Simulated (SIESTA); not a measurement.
**In2Au under changes of volume**

One of the cells (22.907 Å³/atom); the others are scaled copies at fixed shape and fractional positions:

```
Au In
1.0
     0.00000    3.25100    3.25100
     3.25100    0.00000    3.25100
     3.25100    3.25100    0.00000
Au In
1 2
Direct
  0.00000 0.00000 0.00000
  0.75000 0.75000 0.75000
  0.25000 0.25000 0.25000
```

- Program: SIESTA 5.4.2
- Functional: LDA
- Potentials or basis: PseudoDojo 0.4 standard (LDA files)
- Basis: DZP (energy shift 0.003 Ry; two zetas on semicore shells)
- Grid cutoff: 800 Ry
- Energy shift: 0.003 Ry
- k mesh: 7 × 7 × 7
- Occupations: fermi-dirac, width 0.05 eV
- Spin: no spin polarisation

```tsv
volume (Å³/atom)	energy over the lowest point (meV/atom)	pressure (GPa)
21.532	19.11	5.1
21.990	7.95	3.0
22.448	?	?
22.907	0.00	0.0
23.365	1.43	-1.2
23.823	6.24	-2.4
24.281	14.28	-3.4
```

What does the run at 22.448 Å³/atom give?

Energy over the lowest point 2.00 meV/atom; pressure 1.4 GPa.

Worked out: A Birch-Murnaghan fit of order 3 (a polynomial in V^(-2/3)) to the other rows has its minimum at 22.92 Å³/atom with B0 = V·E''(V) = 64 GPa and B' = 5.1. It gives 1.86 meV/atom at 22.448 Å³/atom, against the run's 2.00, and -dE/dV = 1.4 GPa, against 1.4.

Energies are extrapolated to zero smearing.

Caveats: short orbitals over semicore shells can move pressures by several GPa; the basis of atomic orbitals isn't converged, which shifts pressures, moduli and gaps.

Time and hardware: 7 timed runs behind this (LDA single point; inputs of 3 atoms) took 97 s to 2.2 min of wall time each (median 1.7 min), on one thread of AMD EPYC 9R45 (Zen 5). Launch command of the longest: `siesta In2Au.fdf > In2Au.out 2>&1`. The hosts were shared with other jobs.
